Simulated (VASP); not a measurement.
GaAgS2:

```
Ag Ga S
1.0
    -2.87700    2.87700    5.14750
     2.87700   -2.87700    5.14750
     2.87700    2.87700   -5.14750
Ag Ga S
2 2 4
Cartesian
  0.0000 2.8770 2.5737
  0.0000 0.0000 0.0000
  2.8770 0.0000 2.5737
  0.0000 0.0000 5.1475
  1.4385 -1.1278 3.8606
  1.1278 1.4385 6.4344
  1.4385 4.0048 -1.2869
  1.7492 1.4385 1.2869
```

- Program: VASP 6.6.1
- Task: single point
- Functional: PBE
- Potentials or basis: VASP PAW PBE potentials, release 64 (Ag, Ga_d, S)
- Cutoff: 520 eV
- k mesh: 7 × 7 × 7
- Occupations: fermi-dirac, width 0.05 eV
- Spin: no spin polarisation

On this cell: pressure 3.9 GPa; largest force 1.064 eV/Å; band gap on the k mesh 1.40 eV, direct.

The same run follows on a disturbed copy (atoms moved at random, drawn with an rms of 0.05 Å):

```
Ag Ga S
1.0
    -2.87700    2.87700    5.14750
     2.87700   -2.87700    5.14750
     2.87700    2.87700   -5.14750
Ag Ga S
2 2 4
Direct
  0.75062 0.25622 0.49847
  0.99715 0.99725 0.99184
  0.24358 0.74575 0.49349
  0.51478 0.50363 0.01678
  0.17262 0.62199 0.05368
  0.87504 0.81929 0.44583
  0.56660 0.12014 0.94494
  0.37905 0.42457 0.56602
```

What does the disturbed cell give?

The energy moves by +12.6 meV/atom; pressure 4.2 GPa; largest force 1.633 eV/Å; band gap on the k mesh 1.41 eV, direct.

Forces in eV/Å, atoms in the order of the input:
```
Ag   0.017 -0.002 -0.095
Ag   0.106  0.091 -0.072
Ga  -0.210  0.661 -0.270
Ga  -0.022 -0.679 -0.825
S   -0.505 -0.770  0.524
S    1.598  0.267  0.204
S   -0.011  1.123  0.053
S   -0.973 -0.692  0.481
```

Stress tensor (GPa, compression positive):
```
 4.10  1.38 -0.17
 1.38  4.22  0.39
-0.17  0.39  4.20
```

Caveats: forces of over 1 eV/Å show positions far from the minimum, so gaps and moduli don't describe the material at rest (some runs).

Time and hardware: of two timed runs behind this (PBE single point; inputs of 8 atoms), the shorter took 5 min of wall time and the longer 23 min, on one MPI rank of Intel Xeon 6975P-C (Granite Rapids). Launch command: `mpirun -np 1 vasp_std > vasp.out`. The hosts were shared, so the times are rough.
